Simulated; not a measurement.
**CoPd under changes of volume**

One of the cells (13.473 Å³/atom); the others are scaled copies at fixed shape and fractional positions:

```
CELL_PARAMETERS angstrom
1.34593 0.77707 4.29392
-1.34593 0.77707 4.29392
0.00000 -1.55415 4.29392
ATOMIC_POSITIONS crystal
Pd 0.50000 0.50000 0.50000
Co 0.00000 0.00000 0.00000
```

The cell comes from a database or a generator and needn't be the stable form of this composition.

- Program: an electronic-structure code
- Functional: PBEsol
- Potentials or basis: all-electron LAPW, scalar-relativistic
- Cutoff: 300 eV (chosen from the basis error)
- Basis error allowed: 0.0005 eV/atom
- k mesh: 11 × 11 × 11
- Occupations: fermi-dirac, width 0.05 eV
- Spin: collinear spin, ferromagnetic start
- Starting moments: [0.0, 2.0] μB

```tsv
volume (Å³/atom)	energy over the lowest point (meV/atom)	pressure (GPa)	moment (μB per cell)
12.665	0.00	1.7	2.17
12.934	0.97	-2.7	2.17
13.203	9.00	-6.6	2.18
13.473	23.24	-10.1	2.19
13.742	42.94	-13.1	2.19
14.012	67.42	-15.8	2.19
14.281	?	?	?
```

What does the run at 14.281 Å³/atom give?

Energy over the lowest point 96.11 meV/atom; pressure -18.1 GPa; moment 2.20 μB per cell.

Worked out: A Birch-Murnaghan fit of order 3 (a polynomial in V^(-2/3)) to the other rows has its minimum at 12.76 Å³/atom with B0 = V·E''(V) = 216 GPa and B' = 5.2 at fixed shape and positions, which overstates the stiffness. It gives 96.00 meV/atom at 14.281 Å³/atom, against the run's 96.11, and -dE/dV = -18.2 GPa, against -18.1. A straight line through the other rows of the moment, of slope 0.018 μB per Å³/atom, extrapolates to 2.20 μB, against the run's 2.20.

Energies are extrapolated to zero smearing.

Cost: 7 timed runs behind this (PBEsol single point; inputs of 2 atoms) took 3 to 3.5 min of wall time each (median 3.3 min), on 2 threads of Intel Xeon at 2.5 GHz (Skylake/Cascade Lake). Launch command: `dft run input.yaml --threads 2 --pin off --max-ram 6144MiB --backend cpu --events-out ev --progress --plain --runs-dir out`. The hosts were shared with other jobs. The program was a development build.
